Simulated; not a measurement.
# ScAlCO: a short molecular-dynamics run

What does ScAlCO do over 30 steps of 2 fs at constant energy, with velocities drawn for 2000 K? The cell is a database structure of 8 atoms, taken as it stands, without a relaxation.

All numbers below are computed with an electronic-structure code (DFT PBE, plane waves, PAW, scalar-relativistic, no spin polarisation).

**1. The system as given**

The cell holds 8 atoms (C2Al2O2Sc2): a = 3.256 Å, b = 3.256 Å, c = 10.200 Å, α = 99.18°, β = 99.18°, γ = 60.00°.

Coordinates:

```cif
data_structure
_symmetry_space_group_name_H-M 'P 1'
_symmetry_Int_Tables_number 1
_cell_length_a 3.2557
_cell_length_b 3.2557
_cell_length_c 10.2005
_cell_angle_alpha 99.183
_cell_angle_beta 99.183
_cell_angle_gamma 60.000
_cell_volume 92.03
loop_
_atom_site_label
_atom_site_type_symbol
_atom_site_fract_x
_atom_site_fract_y
_atom_site_fract_z
_atom_site_occupancy
Sc1 Sc 0.00000 0.00000 0.00000 1
Sc2 Sc 0.50000 0.50000 0.50000 1
Al1 Al 0.73919 0.73919 0.21757 1
Al2 Al 0.26081 0.26081 0.78243 1
O1 O 0.19972 0.19972 0.59916 1
O2 O 0.80028 0.80028 0.40084 1
C1 C 0.61816 0.61816 0.85448 1
C2 C 0.38184 0.38184 0.14552 1
```

**2. Molecular dynamics**

input.yaml

```yaml
crystal:
  lattice:
    - [1.6278582, 2.81953311, 5.0e-08]
    - [-1.6278582, 2.81953311, 5.0e-08]
    - [0.0, -1.87968891, 10.02579797]
  atoms:
    - { symbol: Sc, position: [0.0, 0.0, 0.0] }
    - { symbol: Sc, position: [0.5, 0.5, 0.5] }
    - { symbol: Al, position: [0.73919, 0.73919, 0.21757] }
    - { symbol: Al, position: [0.26081, 0.26081, 0.78243] }
    - { symbol: O, position: [0.19972, 0.19972, 0.59916] }
    - { symbol: O, position: [0.80028, 0.80028, 0.40084] }
    - { symbol: C, position: [0.61816, 0.61816, 0.85448] }
    - { symbol: C, position: [0.38184, 0.38184, 0.14552] }
kpoints:
  mp_grid: { grid: [5, 5, 2] }
magnetization:
  spin_polarized: false
scf:
  occupations: { method: fermi_dirac, width: 0.1 }
hamiltonian:
  pseudopotentials: { kind: paw }
  xc: pbe
basis:
  ecutwfc: 420
md:
  timestep: 2.0
  n_steps: 30
  ensemble: nve
  temperature: 2000.0
  initial_velocities: maxwell_boltzmann
  seed: 48648
```

Run with:

```console
dft run input.yaml --threads 2 --pin off --max-ram 2560MiB --backend cpu --events-out ev --progress --plain --runs-dir out
```

Standard output:

```text
Warning: md: disabling space-group detection — thermal motion breaks the input geometry's symmetry, so no spatial operation reduces the k-mesh or symmetrises the density; time reversal is kept, so that k and −k are solved as one point where they differ and the mesh holds both, and exact exchange and, on two spinor components, a DFT+U term hold to it where the run has them: on two components no moment then forms, and a state that bears one, which a typed moment (crystal.atoms[].spin; refused beside efield: under a hybrid functional) reaches, can lie lower, under hf by electronvolts; crystal.symmetry.detect: false (a key that needs symmetry detection or time reversal refuses this as the deck is read) with time_reversal: false beside it drops time reversal too
Warning: RAYON_NUM_THREADS=2 ignored (pool sized by the plan → 2); use --threads N
Engine: dft, x86_64-unknown-linux-gnu
Pseudopotentials: kind: paw
Pseudopotential: Sc, paw, valence charge 11, recommended cutoff 420 eV (normal), Sc.paw
Pseudopotential: Al, paw, valence charge 3, recommended cutoff 420 eV (normal), Al.paw
Pseudopotential: O, paw, valence charge 6, recommended cutoff 420 eV (normal), O.paw
Pseudopotential: C, paw, valence charge 4, recommended cutoff 420 eV (normal), C.paw
Functional definition: PBE
  parameter kappa = 0.804
  parameter beta = 0.06672455060314922
  exchange = pbe_x(kappa = kappa, mu = beta*pi^2/3)
  correlation = pbe_c(beta = beta)
Crystal: 8 atoms, lattice volume = 92.033 Å³
Basis set: ecut = 420 eV, 1833 PW (Γ), exchange–correlation on 48×48×144 points (8 copies of the dense FFT grid, shifted against one another)
Bands: 32, of which v1, the nominal top of the filled ones, is band 24 counted from 1 (23 counted from 0)
Symmetry: 1 space group operations
k-points: 26 of 50 (time reversal used)
Non-local potential: Sc, projectors of the file, l = 0: 3, l = 1: 2, l = 2: 3, l = 3: 1
Non-local potential: Al, projectors of the file, l = 0: 2, l = 1: 2, l = 2: 1
Non-local potential: O, projectors of the file, l = 0: 2, l = 1: 2, l = 2: 1
Non-local potential: C, projectors of the file, l = 0: 2, l = 1: 2, l = 2: 1
PAW form: soft (Blöchl's): semilocal exchange-correlation on the pseudo side does not see the compensation charge
PAW one-centre angular grid: Sc, 590 points (default); XC on 64 Gauss nodes
PAW one-centre angular grid: Al, 110 points (default); XC on 64 Gauss nodes
PAW one-centre angular grid: O, 110 points (default); XC on 64 Gauss nodes
PAW one-centre angular grid: C, 110 points (default); XC on 64 Gauss nodes
Initial density: superposition of atomic densities (neutral atoms: chi_scale 0, normalization atom), corrected by the library's trained network
Initial wavefunctions: pseudopotential atomic-orbital guess
Functional: x = pbe(κ = 0.804, μ = 0.2195149727645171), c = pbe(β = 0.06672455060314922)
SCF iter   1: F=—  HF=-6991.920172 eV  |F-HF|=—  |Δ(HF+E_count)|=         —  Δρ=2.78e-3  dr2=9.08e-3  ethr=1.77e-3  ⟨swp⟩=6.0  Hψ=3749  notcnv=0
preconditioner: auto → Resta (q_TF=auto, 2.448 Å⁻¹)  ε∞=6.1  [insulator: Δε(μ)=0.522 eV  Ē_g=9.727 eV  σ=0.100 eV  W_gap=0.85  n_scr=24 (ndim 8)  ℏωp=21.9 eV  f_vac=0.000  D(μ)=0.27/eV (n_scr^D=2)  ε∞_Penn≈6.1]
SCF iter   2: F=—  HF=-6991.918584 eV  |F-HF|=—  |Δ(HF+E_count)|=   1.59e-3  Δρ=1.27e-3  dr2=8.52e-4  ethr=1.89e-5  ⟨swp⟩=2.0  Hψ=1140  notcnv=0
SCF iter   3: F=—  HF=-6991.918706 eV  |F-HF|=—  |Δ(HF+E_count)|=   1.22e-4  Δρ=5.76e-4  dr2=2.36e-4  ethr=1.77e-6  ⟨swp⟩=2.4  Hψ=1205  notcnv=0
SCF iter   4: F=—  HF=-6991.918749 eV  |F-HF|=—  |Δ(HF+E_count)|=   4.33e-5  Δρ=9.04e-5  dr2=7.67e-6  ethr=4.92e-7  ⟨swp⟩=2.0  Hψ=1195  notcnv=0
SCF iter   5: F=—  HF=-6991.918651 eV  |F-HF|=—  |Δ(HF+E_count)|=   9.76e-5  Δρ=2.74e-5  dr2=6.59e-7  ethr=1.60e-8  ⟨swp⟩=2.0  Hψ=1248  notcnv=0
SCF iter   6: F=—  HF=-6991.918652 eV  |F-HF|=—  |Δ(HF+E_count)|=   5.46e-8  Δρ=1.62e-5  dr2=2.08e-7  ethr=1.37e-9  ⟨swp⟩=2.0  Hψ=1232  notcnv=0
SCF iter   7: F=—  HF=-6991.918652 eV  |F-HF|=—  |Δ(HF+E_count)|=   2.10e-8  Δρ=5.28e-6  dr2=2.22e-8  ethr=4.34e-10  ⟨swp⟩=2.0  Hψ=1218  notcnv=0
SCF iter   8: F=-6991.918652 eV  HF=-6991.918652 eV  |F-HF|=2.40e-10  |Δ(HF+E_count)|=  2.24e-10  Δρ=1.13e-6  dr2=1.40e-9  ethr=1.67e-11  ⟨swp⟩=4.0  Hψ=2474  notcnv=0
SCF 1 converged in 8 iterations: F = -6991.918652 eV  dr2 = 1.40e-9
md step     0: t =     0.00 fs  T =  2000.0 K  F+E_penalty+E_count = -6991.91865150 eV  E_kin = 1.809640 eV  conserved = -6990.10901152 eV  (8 SCF iters)
[... 14 lines left out ...]
md step     1: t =     2.00 fs  T =  1935.1 K  F+E_penalty+E_count = -6991.86036874 eV  E_kin = 1.750928 eV  conserved = -6990.10944108 eV  (9 SCF iters)
[... 12 lines left out ...]
md step     2: t =     4.00 fs  T =  1747.6 K  F+E_penalty+E_count = -6991.68936580 eV  E_kin = 1.581223 eV  conserved = -6990.10814234 eV  (9 SCF iters)
[... 1 line left out ...]
md step     3: t =     6.00 fs  T =  1466.0 K  F+E_penalty+E_count = -6991.43131902 eV  E_kin = 1.326442 eV  conserved = -6990.10487652 eV  (9 SCF iters)
md step     4: t =     8.00 fs  T =  1150.3 K  F+E_penalty+E_count = -6991.14118435 eV  E_kin = 1.040771 eV  conserved = -6990.10041304 eV  (9 SCF iters)
md step     5: t =    10.00 fs  T =   876.8 K  F+E_penalty+E_count = -6990.89003965 eV  E_kin = 0.793368 eV  conserved = -6990.09667187 eV  (7 SCF iters)
md step     6: t =    12.00 fs  T =   708.1 K  F+E_penalty+E_count = -6990.73621366 eV  E_kin = 0.640670 eV  conserved = -6990.09554378 eV  (5 SCF iters)
md step     7: t =    14.00 fs  T =   663.9 K  F+E_penalty+E_count = -6990.69793004 eV  E_kin = 0.600693 eV  conserved = -6990.09723725 eV  (5 SCF iters)
md step     8: t =    16.00 fs  T =   718.3 K  F+E_penalty+E_count = -6990.75012570 eV  E_kin = 0.649959 eV  conserved = -6990.10016641 eV  (5 SCF iters)
md step     9: t =    18.00 fs  T =   822.7 K  F+E_penalty+E_count = -6990.84696182 eV  E_kin = 0.744395 eV  conserved = -6990.10256720 eV  (5 SCF iters)
md step    10: t =    20.00 fs  T =   933.0 K  F+E_penalty+E_count = -6990.94801719 eV  E_kin = 0.844203 eV  conserved = -6990.10381424 eV  (9 SCF iters)
md step    11: t =    22.00 fs  T =  1022.1 K  F+E_penalty+E_count = -6991.02915677 eV  E_kin = 0.924860 eV  conserved = -6990.10429651 eV  (5 SCF iters)
md step    12: t =    24.00 fs  T =  1076.4 K  F+E_penalty+E_count = -6991.07848825 eV  E_kin = 0.973911 eV  conserved = -6990.10457675 eV  (4 SCF iters)
md step    13: t =    26.00 fs  T =  1087.5 K  F+E_penalty+E_count = -6991.08883041 eV  E_kin = 0.984018 eV  conserved = -6990.10481269 eV  (4 SCF iters)
md step    14: t =    28.00 fs  T =  1050.5 K  F+E_penalty+E_count = -6991.05528245 eV  E_kin = 0.950535 eV  conserved = -6990.10474770 eV  (5 SCF iters)
md step    15: t =    30.00 fs  T =   966.5 K  F+E_penalty+E_count = -6990.97851916 eV  E_kin = 0.874477 eV  conserved = -6990.10404213 eV  (4 SCF iters)
md step    16: t =    32.00 fs  T =   847.4 K  F+E_penalty+E_count = -6990.86932240 eV  E_kin = 0.766719 eV  conserved = -6990.10260320 eV  (4 SCF iters)
md step    17: t =    34.00 fs  T =   717.1 K  F+E_penalty+E_count = -6990.74958175 eV  E_kin = 0.648846 eV  conserved = -6990.10073597 eV  (4 SCF iters)
md step    18: t =    36.00 fs  T =   606.1 K  F+E_penalty+E_count = -6990.64745217 eV  E_kin = 0.548367 eV  conserved = -6990.09908527 eV  (6 SCF iters)
md step    19: t =    38.00 fs  T =   540.7 K  F+E_penalty+E_count = -6990.58761136 eV  E_kin = 0.489271 eV  conserved = -6990.09834083 eV  (5 SCF iters)
md step    20: t =    40.00 fs  T =   533.0 K  F+E_penalty+E_count = -6990.58104813 eV  E_kin = 0.482233 eV  conserved = -6990.09881511 eV  (7 SCF iters)
md step    21: t =    42.00 fs  T =   575.0 K  F+E_penalty+E_count = -6990.62046873 eV  E_kin = 0.520252 eV  conserved = -6990.10021681 eV  (4 SCF iters)
md step    22: t =    44.00 fs  T =   644.0 K  F+E_penalty+E_count = -6990.68453873 eV  E_kin = 0.582690 eV  conserved = -6990.10184843 eV  (4 SCF iters)
md step    23: t =    46.00 fs  T =   713.0 K  F+E_penalty+E_count = -6990.74819543 eV  E_kin = 0.645141 eV  conserved = -6990.10305397 eV  (4 SCF iters)
md step    24: t =    48.00 fs  T =   761.6 K  F+E_penalty+E_count = -6990.79262722 eV  E_kin = 0.689099 eV  conserved = -6990.10352781 eV  (4 SCF iters)
md step    25: t =    50.00 fs  T =   781.3 K  F+E_penalty+E_count = -6990.81028034 eV  E_kin = 0.706979 eV  conserved = -6990.10330180 eV  (4 SCF iters)
md step    26: t =    52.00 fs  T =   776.1 K  F+E_penalty+E_count = -6990.80479965 eV  E_kin = 0.702259 eV  conserved = -6990.10254109 eV  (5 SCF iters)
md step    27: t =    54.00 fs  T =   759.5 K  F+E_penalty+E_count = -6990.78860261 eV  E_kin = 0.687184 eV  conserved = -6990.10141838 eV  (5 SCF iters)
md step    28: t =    56.00 fs  T =   751.1 K  F+E_penalty+E_count = -6990.77985088 eV  E_kin = 0.679653 eV  conserved = -6990.10019743 eV  (5 SCF iters)
md step    29: t =    58.00 fs  T =   772.0 K  F+E_penalty+E_count = -6990.79786843 eV  E_kin = 0.698521 eV  conserved = -6990.09934754 eV  (5 SCF iters)
[... 10 lines left out ...]
md step    30: t =    60.00 fs  T =   836.1 K  F+E_penalty+E_count = -6990.85585820 eV  E_kin = 0.756496 eV  conserved = -6990.09936231 eV  (7 SCF iters)
SCF converged after 7 iterations
Free energy (F): -6990.855858 eV
Harris-Foulkes:  -6990.855858 eV  (|F-HF|=1.66e-10)
Internal energy: -6990.834686 eV  (E = F + TS)
E sigma→0 (E₀):  -6990.845272 eV
Entropy (-TS):   -0.021173 eV (-2.647 meV/atom)
Fermi energy:    11.258137 eV
--- Per-component energies (eV) ---
  E_band       = -244.204232
  E_kinetic    = 1113.546146
  E_local      = -2956.759763  (includes V_loc(G=0)·N_el)
  E_nonlocal   = 328.940099
  E_hartree    = 1113.231258
  E_xc         = -540.308962
  E_vxc        = -634.982542  (∫ρ·V_xc dr)
  E_paw        = -3358.974828  (= ΣΔE_a)
  E_vpaw       = -321.416131  (= ΣTr[D̂ρ^β])
  E_aug_tail   = 0.005027  (compensation charges beyond the density's cutoff)
  E_ewald      = -2690.513662
  E_smearing   = -0.021173  (= −TS)
  E_closure    = -0.000000  (closes the sum)
  Σ components = -6990.855858   (vs F -6990.855858, Δ=0.00e0)
--- Forces (eV/Å), atoms counted from 1 ---
  atom   1  Sc    -0.58675368    -0.19180504     1.68257470
  atom   2  Sc     0.04516875    -0.36154844     0.78080742
  atom   3  Al     0.85094832     1.38558350    -1.05704256
  atom   4  Al    -0.56402344    -3.01401375    -1.12729621
  atom   5  O     -0.72678104     0.79690780    -0.44047175
  atom   6  O      0.77475088     0.01020716    -1.66224504
  atom   7  C      0.65470742     2.78771803     0.55543820
  atom   8  C     -0.44802262    -1.41304591     1.26827646
  max |Σ_I F_I| component: 4.12e-5 eV/Å
--- MD trajectory: 30 steps, t = 0.0 → 60.0 fs ---
  final state: T = 836.1 K   F+E_penalty+E_count = -6990.85585820 eV   E_kin = 0.756496 eV
  conserved energy: peak-to-peak 1.390e-2 eV (1.737e-3 eV/atom) over 60.0 fs
```

Wall time 81 s (2 threads of an x86-64 CPU, shared host); peak memory 0.46 GiB.

**3. The trajectory**

The trajectory, every 2 steps (energies from step 0); msd is the mean square displacement from the start, the centre of mass held:

```csv
time (fs),T (K),potential energy change (meV/atom),total energy change (meV/atom),msd Al (Å²),msd C (Å²),msd O (Å²),msd Sc (Å²)
0.0,2000,0.0,0.00,0.000,0.000,0.000,0.000
4.0,1748,28.7,0.11,0.002,0.012,0.002,0.001
8.0,1150,97.2,1.07,0.006,0.039,0.006,0.005
12.0,708,147.8,1.68,0.010,0.064,0.011,0.010
16.0,718,146.1,1.11,0.014,0.072,0.017,0.017
20.0,933,121.3,0.65,0.017,0.068,0.021,0.023
24.0,1076,105.0,0.55,0.023,0.059,0.025,0.029
28.0,1051,107.9,0.53,0.030,0.054,0.026,0.033
32.0,847,131.2,0.80,0.038,0.057,0.027,0.036
36.0,606,158.9,1.24,0.045,0.063,0.028,0.037
40.0,533,167.2,1.27,0.051,0.063,0.030,0.036
44.0,644,154.3,0.90,0.054,0.055,0.034,0.034
48.0,762,140.8,0.69,0.055,0.042,0.038,0.031
52.0,776,139.2,0.81,0.054,0.030,0.041,0.027
56.0,751,142.4,1.10,0.051,0.021,0.041,0.024
60.0,836,132.8,1.21,0.044,0.014,0.036,0.021
```

time (fs), T (K) and a bar:
```
      0.0       2000 ##############################
      2.0       1935 #############################
      6.0       1466 ###################
      8.0       1150 #############
     10.0        877 #######
     14.0        664 ###
     16.0        718 ####
     18.0        823 ######
     20.0        933 ########
     24.0       1076 ###########
     26.0       1088 ###########
     28.0       1051 ###########
     32.0        847 ######
     34.0        717 ####
     36.0        606 #
     40.0        533 
     42.0        575 #
     44.0        644 ##
     46.0        713 ####
     50.0        781 #####
     52.0        776 #####
     54.0        759 #####
     58.0        772 #####
     60.0        836 ######
```

**4. Frames from the trajectory**

Extended XYZ, with forces in eV/Å:

```xyz
8
Lattice="1.628 2.820 0.000 -1.628 2.820 0.000 0.000 -1.880 10.026" Properties=species:S:1:pos:R:3:forces:R:3 pbc="T T T" time_fs=8.0 T=1150 dE=0.7775
Sc    0.057   -0.004    0.013   -0.729    0.115   -1.168
Sc    0.013    1.852    5.086   -0.341    0.388   -0.447
Al   -0.006    3.782    2.160   -2.214   -1.316    1.077
Al    0.051    0.091    7.847   -0.746   -2.680   -1.120
O    -0.046    0.049    5.978    0.310   -0.743    0.498
O    -0.050    3.699    4.013    0.143    0.430   -0.649
C    -0.039    1.818    8.406    0.550    2.633    1.873
C    -0.196    1.821    1.384    3.027    1.173   -0.064
8
Lattice="1.628 2.820 0.000 -1.628 2.820 0.000 0.000 -1.880 10.026" Properties=species:S:1:pos:R:3:forces:R:3 pbc="T T T" time_fs=16.0 T=718 dE=1.1685
Sc    0.104   -0.006    0.010   -1.444    0.395   -1.975
Sc    0.021    1.830    5.153   -0.564    0.949   -1.269
Al   -0.057    3.778    2.160   -1.743   -1.137    0.817
Al    0.084    0.126    7.828   -1.335   -2.221   -0.873
O    -0.080    0.070    5.968    0.571   -1.337    0.658
O    -0.094    3.654    3.985    0.175    0.583   -0.275
C    -0.049    1.876    8.334    1.089    1.991    1.974
C    -0.249    1.815    1.310    3.252    0.777    0.943
8
Lattice="1.628 2.820 0.000 -1.628 2.820 0.000 0.000 -1.880 10.026" Properties=species:S:1:pos:R:3:forces:R:3 pbc="T T T" time_fs=22.0 T=1022 dE=0.8895
Sc    0.127   -0.005   -0.009   -1.457    0.364   -1.599
Sc    0.023    1.821    5.192   -0.686    1.025   -1.876
Al   -0.122    3.757    2.173   -0.197   -0.330   -0.468
Al    0.091    0.119    7.800   -1.654   -0.094    0.211
O    -0.091    0.054    5.976    0.719   -1.203    0.334
O    -0.123    3.635    3.958    0.169    0.508    0.734
C    -0.022    1.989    8.347    1.435   -0.405    1.167
C    -0.181    1.838    1.282    1.672    0.134    1.498
8
Lattice="1.628 2.820 0.000 -1.628 2.820 0.000 0.000 -1.880 10.026" Properties=species:S:1:pos:R:3:forces:R:3 pbc="T T T" time_fs=30.0 T=966 dE=0.9401
Sc    0.141    0.002   -0.051   -0.869    0.309   -0.014
Sc    0.016    1.821    5.222   -0.722    0.520   -2.505
Al   -0.210    3.723    2.180    1.586   -0.055   -0.732
Al    0.070    0.108    7.768   -0.024    0.961    1.389
O    -0.083   -0.005    5.996    0.777   -0.398   -0.224
O    -0.156    3.626    3.948    0.209    0.352    1.652
C     0.069    2.118    8.410   -0.200   -1.936    0.035
C    -0.024    1.878    1.306   -0.757    0.245    0.399
8
Lattice="1.628 2.820 0.000 -1.628 2.820 0.000 0.000 -1.880 10.026" Properties=species:S:1:pos:R:3:forces:R:3 pbc="T T T" time_fs=38.0 T=541 dE=1.3310
Sc    0.143    0.013   -0.094   -0.530    0.592    1.118
Sc    0.000    1.828    5.217   -0.424   -0.096   -2.597
Al   -0.263    3.687    2.175    2.576   -0.256    0.676
Al    0.049    0.117    7.767    1.665    1.066    1.340
O    -0.045   -0.080    6.010    0.337    0.426   -0.050
O    -0.180    3.631    3.997    0.361    0.229    0.873
C     0.150    2.151    8.479   -1.899   -2.447   -0.508
C     0.098    1.931    1.349   -2.086    0.486   -0.852
8
Lattice="1.628 2.820 0.000 -1.628 2.820 0.000 0.000 -1.880 10.026" Properties=species:S:1:pos:R:3:forces:R:3 pbc="T T T" time_fs=44.0 T=644 dE=1.2341
Sc    0.139    0.026   -0.117   -0.460    0.606    1.381
Sc   -0.016    1.833    5.190   -0.052   -0.381   -2.060
Al   -0.266    3.657    2.178    2.034    0.667    1.050
Al    0.055    0.140    7.785    1.322    0.391    0.950
O    -0.008   -0.127    6.019   -0.351    0.854    0.446
O    -0.190    3.641    4.057    0.602    0.119   -0.257
C     0.154    2.096    8.515   -1.496   -1.695   -0.729
C     0.124    1.984    1.358   -1.597   -0.562   -0.779
8
Lattice="1.628 2.820 0.000 -1.628 2.820 0.000 0.000 -1.880 10.026" Properties=species:S:1:pos:R:3:forces:R:3 pbc="T T T" time_fs=52.0 T=776 dE=1.1139
Sc    0.129    0.050   -0.131   -0.494    0.227    1.506
Sc   -0.038    1.835    5.132    0.150   -0.480   -0.680
Al   -0.232    3.633    2.202    1.053    2.049    0.469
Al    0.086    0.174    7.828    0.123   -1.658   -0.084
O     0.028   -0.160    6.046   -0.967    1.055    0.578
O    -0.181    3.657    4.125    0.926   -0.001   -1.507
C     0.099    1.960    8.532   -0.141    0.941   -0.320
C     0.093    2.021    1.339   -0.651   -2.135    0.038
8
Lattice="1.628 2.820 0.000 -1.628 2.820 0.000 0.000 -1.880 10.026" Properties=species:S:1:pos:R:3:forces:R:3 pbc="T T T" time_fs=60.0 T=836 dE=1.0628
Sc    0.111    0.078   -0.125   -0.587   -0.192    1.683
Sc   -0.058    1.831    5.064    0.045   -0.362    0.781
Al   -0.172    3.653    2.234    0.851    1.386   -1.057
Al    0.122    0.170    7.868   -0.564   -3.014   -1.127
O     0.029   -0.155    6.092   -0.727    0.797   -0.440
O    -0.138    3.674    4.138    0.775    0.010   -1.662
C     0.033    1.869    8.535    0.655    2.788    0.555
C     0.024    1.960    1.323   -0.448   -1.413    1.268
```

**5. Results**

| quantity | value |
| --- | --- |
| length | 30 steps of 2 fs |
| temperature, first and last step | 2000 and 836 K |
| temperature, second half | mean 724 K, from 533 to 966 K |
| potential energy, second half | +145 meV/atom from the start |
| largest change of the total energy | 1.68 meV/atom |
| mean square displacement, second half | Al 0.049, C 0.044, O 0.034, Sc 0.031 Å² |

What this shows: The temperature starts at 2000 K and averages 724 K in the second half, where it ranges from 533 to 966 K. The total energy strays from its start by at most 1.68 meV/atom, 1.6 % of the mean kinetic energy, so a step of 2 fs is short enough over this time. No atom gets farther than 0.32 Å from its start, with the drift of the whole removed, against a typical spacing of 1.9 Å. 60 fs on 8 atoms is far too short and small for converged averages.
